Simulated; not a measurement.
**ZnGa2S4: a trial structure relaxed**

Aim: relax ZnGa2S4 from this start, structure listed in a database for this formula (I-4, No. 82), and see where it ends.

Method: DFT PBE, scalar-relativistic, plane waves, PAW.

## 1. Starting point

It takes space group I-4 (No. 82, tetragonal). Conventional cell: a = 5.309 Å, b = 5.309 Å, c = 10.415 Å, α = 90.00°, β = 90.00°, γ = 90.00°. Zn (site symmetry -4) is surrounded by 4 S at 2.34 Å. Around Ga (site symmetry -4) lie 4 S at 2.29 Å. S (site symmetry 1) has 2 Ga at 2.29 Å and 1 Zn at 2.34 Å in its first shell of neighbours.

Structure file:

```
Zn Ga S
1.0
    -2.65450    2.65450    5.20773
     2.65450   -2.65450    5.20773
     2.65450    2.65450   -5.20773
Zn Ga S
1 2 4
Direct
  0.25000 0.75000 0.50000
  0.00000 0.00000 0.00000
  0.75000 0.25000 0.50000
  0.37901 0.37047 0.50967
  0.62953 0.13920 0.00854
  0.86079 0.86934 0.49033
  0.13066 0.62099 0.99146
```

## 2. Quick check of gap, pressure and forces

File input.yaml:

```yaml
crystal:
  lattice:
    - [-2.6544993699, 2.6544993699, 5.2077339509]
    - [2.6544993699, -2.6544993699, 5.2077339509]
    - [2.6544993699, 2.6544993699, -5.2077339509]
  atoms:
    - { symbol: Zn, position: [0.25, 0.75, 0.5] }
    - { symbol: Ga, position: [0.0, 0.0, 0.0] }
    - { symbol: Ga, position: [0.75, 0.25, 0.5] }
    - { symbol: S, position: [0.37901346, 0.37046932, 0.50967432] }
    - { symbol: S, position: [0.62953068, 0.139205, 0.00854414] }
    - { symbol: S, position: [0.860795, 0.86933914, 0.49032568] }
    - { symbol: S, position: [0.13066086, 0.62098654, 0.99145586] }
basis:
  ecutwfc: 420
kpoints:
  mp_grid: { grid: [6, 6, 6] }
hamiltonian:
  xc: pbe
scf:
  occupations: { method: gaussian, width: 0.1 }
  lower_state_search: "off"
output:
  forces: true
  stress: true
  eigenvalues: true
```

Started as:

```
> dft run input.yaml --threads 1 --pin off --max-ram 2560MiB --backend cpu --events-out ev --progress --plain --runs-dir out
```

What it wrote:

```text
[... 36 lines left out ...]
SCF 1 converged in 7 iterations: F = -14498.461879 eV  dr2 = 4.07e-8
SCF converged after 7 iterations
Free energy (F): -14498.461879 eV
Harris-Foulkes:  -14498.461879 eV  (|F-HF|=7.31e-8)
Internal energy: -14498.461879 eV  (E = F + TS)
E sigma→0 (E₀):  -14498.461879 eV
Fermi energy:    6.457770 eV
--- Per-component energies (eV) ---
  E_band       = -172.379941
  E_kinetic    = 789.876350
  E_local      = -7065.405599  (includes V_loc(G=0)·N_el)
  E_nonlocal   = 1582.401154
  E_hartree    = 3142.694807
  E_xc         = -662.683475
  E_vxc        = -516.386164  (∫ρ·V_xc dr)
  E_paw        = -8212.279781  (= ΣΔE_a)
  E_vpaw       = -1248.254150  (= ΣTr[D̂ρ^β])
  E_aug_tail   = -0.000588  (compensation charges beyond the density's cutoff)
  E_ewald      = -4073.064747
  E_smearing   = -0.000000  (= −TS)
  E_closure    = -0.000000  (closes the sum)
  Σ components = -14498.461879   (vs F -14498.461879, Δ=0.00e0)
--- Forces (eV/Å), atoms counted from 1 ---
  atom   1  Zn     0.00000000    -0.00000000     0.00000000
  atom   2  Ga    -0.00000000    -0.00000000     0.00000000
  atom   3  Ga     0.00000000     0.00000000     0.00000000
  atom   4  S      0.16183359     0.08439484    -0.08009019
  atom   5  S      0.08439484    -0.16183359     0.08009019
  atom   6  S     -0.16183359    -0.08439484    -0.08009019
  atom   7  S     -0.08439484     0.16183359     0.08009019
  max |Σ_I F_I| component: 2.78e-17 eV/Å
--- Stress (GPa, compression-positive) ---
        2.369979      -0.000000      -0.000000
        0.000000       2.369979      -0.000000
       -0.000000      -0.000000       2.234584
  P = ⅓ Tr σ = 2.3248 GPa (23.248 kbar)
--- Band table (eV; the first three rows and the last of 36) ---
  k-point 0: bands = ["-9.0621", "-9.0621", "-9.0578", "-8.8658", "-8.8428", "-8.8428", "-8.7942", "-8.7864", "-8.7675", "-8.7392", "-8.0835", "-6.0282", "-6.0282", "-6.0150", "-1.4429", "-0.6371", "-0.5864", "-0.5864", "-0.5435", "-0.3874", "0.0812", "1.8486", "2.0104", "2.0104", "2.3213", "2.6620", "3.4772", "3.4772", "5.2474", "5.2589", "5.2589", "7.6537", "8.6090", "9.0425", "10.8638", "10.8638", "11.0189"]
  k-point 1: bands = ["-9.0731", "-9.0621", "-9.0505", "-8.8742", "-8.8633", "-8.8446", "-8.7919", "-8.7836", "-8.7671", "-8.7394", "-7.8905", "-6.1850", "-6.1339", "-6.0163", "-1.2992", "-0.7147", "-0.6210", "-0.5895", "-0.5266", "-0.4281", "0.0682", "1.6158", "1.9042", "2.2035", "2.6804", "2.7850", "3.5692", "3.7335", "4.3582", "4.9037", "5.2152", "8.4180", "8.9776", "9.8336", "10.3920", "10.7997", "11.1989"]
  k-point 2: bands = ["-9.0860", "-9.0672", "-9.0281", "-8.9241", "-8.8660", "-8.8476", "-8.7886", "-8.7779", "-8.7665", "-8.7401", "-7.4111", "-6.4988", "-6.3179", "-6.1028", "-1.0449", "-0.8528", "-0.6171", "-0.6004", "-0.5108", "-0.4931", "-0.2224", "1.0995", "1.7825", "2.4838", "3.0907", "3.3508", "3.7555", "4.0481", "4.2294", "4.5827", "5.0980", "8.8212", "9.0166", "9.5834", "10.9450", "11.1365", "11.3029"]
  k-point 35: bands = ["-9.0680", "-9.0680", "-8.9988", "-8.9883", "-8.8291", "-8.8291", "-8.8006", "-8.7881", "-8.7620", "-8.7387", "-7.2060", "-7.1688", "-6.0687", "-6.0687", "-1.0305", "-0.8972", "-0.6332", "-0.6332", "-0.5737", "-0.2716", "0.3150", "1.9344", "2.5864", "2.5864", "2.6994", "3.5877", "3.6384", "3.8080", "3.8080", "4.5568", "4.5568", "8.5232", "8.6038", "8.6438", "8.6438", "9.6487", "9.7136"]
```

Wall time 19 s (1 thread of Arm Neoverse V1, shared host); peak memory 0.46 GiB.

Read-out: pressure 2.3 GPa, largest force 0.20 eV/Å, gap on this mesh 2.39 eV. The gap decides the next run's mesh: 8×8×8 points and a smearing of 0.02 eV.

(Part 1 of 2 ends here.)
